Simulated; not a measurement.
Rb2Pb2O3, one structure, two calculations

Cell: a Materials Project structure (computed, not necessarily an observed phase).

Space group I2_13 (No. 199); a = 8.7642 Å.

```
site  Wyckoff  site symmetry       x       y       z
  Rb       8a            .3.  0.2342  0.2342  0.2342
  Pb       8a            .3.  0.0019  0.0019  0.0019
   O      12b            2..  0.5000  0.7500  0.4756
```

One atom of each set is listed; the run and its k-mesh use a cell of 14 atoms with edges of 7.59, 7.59, 7.59 Å.

First run. Method: Kohn–Sham DFT, PBE, plane waves and PAW, scalar-relativistic, 420 eV cutoff, Γ-centred 4×4×4 k-points, Fermi–Dirac smearing 0.02 eV.

| site | V_zz (10²¹ V/m²) | η |
| --- | --- | --- |
| Rb | 2.16 | 0.00 |
| Pb | -25.8 | 0.00 |
| O | 9.63 | 0.08 |

Second run. The same atoms and settings, except that the functional is r2SCAN and the cutoff is 500 eV.

Problem. What does the second run give?

Solution. 

```json
{"site": "Rb", "V_zz": "2.03", "η": "0.00", "change of V_zz": "-0.13"}
{"site": "Pb", "V_zz": "-29.0", "η": "0.00", "change of V_zz": "-3.21"}
{"site": "O", "V_zz": "9.84", "η": "0.07", "change of V_zz": "+0.21"}
```

The largest change of V_zz is on Pb, from -25.8 to -29.0. In per cent, |V_zz| changes by -6 on Rb, +12 on Pb, +2 on O (all sites that start above 0.5).

Spin–orbit coupling is left out, which by the program's warning shifts gradients at and beside Pb by some per cent, and by up to a factor of two.
For the first run: The largest force is 0.3 eV/Å, so the atoms aren't at the calculated equilibrium and relaxing them would move these values.

Cost: of two timed runs behind this (inputs of 14 atoms), the shorter needed 15 s of wall time and the longer 26 s, on one thread of Intel Xeon 6975P-C (Granite Rapids). Launch command: `dft run input.yaml --threads 1 --pin off --max-ram 2560MiB --backend cpu --events-out ev --progress --plain --runs-dir out`. The hosts were shared, and the program was a development build.
